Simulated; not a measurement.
The system is TaSe2.

```
CELL_PARAMETERS angstrom
3.50985 0.00000 0.00000
-1.75492 3.03962 0.00000
0.00000 0.00000 6.59960
ATOMIC_POSITIONS crystal
Ta 0.00000 0.00000 0.00000
Se 0.33333 0.66667 0.24661
Se 0.66667 0.33333 0.75339
```

The cell is a database's computed one.

* Program: an electronic-structure code
* Task: relaxation of cell and atoms
* Functional: PBEsol
* Dispersion: D3(BJ)
* Potentials or basis: built-in PAW
* Cutoff: 420 eV (not typed: the program's choice for these potentials)
* k mesh: 9 × 9 × 4
* Occupations: fermi-dirac, width 0.05 eV
* Spin: no spin polarisation

At the start: volume 23.47 Å³/atom.

**Question.** Where does the relaxation end?

**Answer.** It ends after 7 steps and the volume is 19.64 Å³/atom (-16.3 %); space group P-3m1 (No. 164, to 0.05 Å).

The path:
```tsv
step	energy change (eV)	largest force (eV/Å)	volume (Å³)
1	0.0000	0.0382	70.41
2	-0.1900	0.1496	61.64
3	-0.2450	0.0331	59.06
4	-0.2501	0.0001	59.12
5	-0.2504	0.0094	58.94
6	-0.2504	0.0003	58.92
7	-0.2491	0.0005	58.92
```

Final structure:
```yaml
crystal:
  lattice:
    - [3.37290, 0.00000, 0.00000]
    - [-1.68645, 2.92101, 0.00000]
    - [0.00000, 0.00000, 5.98035]
  atoms:
    - { symbol: Ta, position: [0.00000, 0.00000, 0.00000] }
    - { symbol: Se, position: [0.33333, 0.66667, 0.28005] }
    - { symbol: Se, position: [0.66667, 0.33333, 0.71995] }
```

Caveat: the volume moved by over 15 %; the plane-wave basis is chosen anew once the cell has moved, so the energies of steps on either side of that aren't comparable; the PAW data sets come from PBE, with cores solved anew for the run's functional, which leaves a small shift of forces and pressure.

Run time: the PBEsol+D3(BJ) cell relaxation behind this (3 atoms in its input) took 19 s of wall time on 2 threads of Intel Xeon Platinum 8175M (Skylake/Cascade Lake), with a peak memory of 0.47 GiB. Launch command: `dft run input.yaml --threads 2 --pin off --max-ram 5632MiB --backend cpu --events-out ev --progress --plain --runs-dir out`. The host was shared, so the time is rough. The program was a development build.
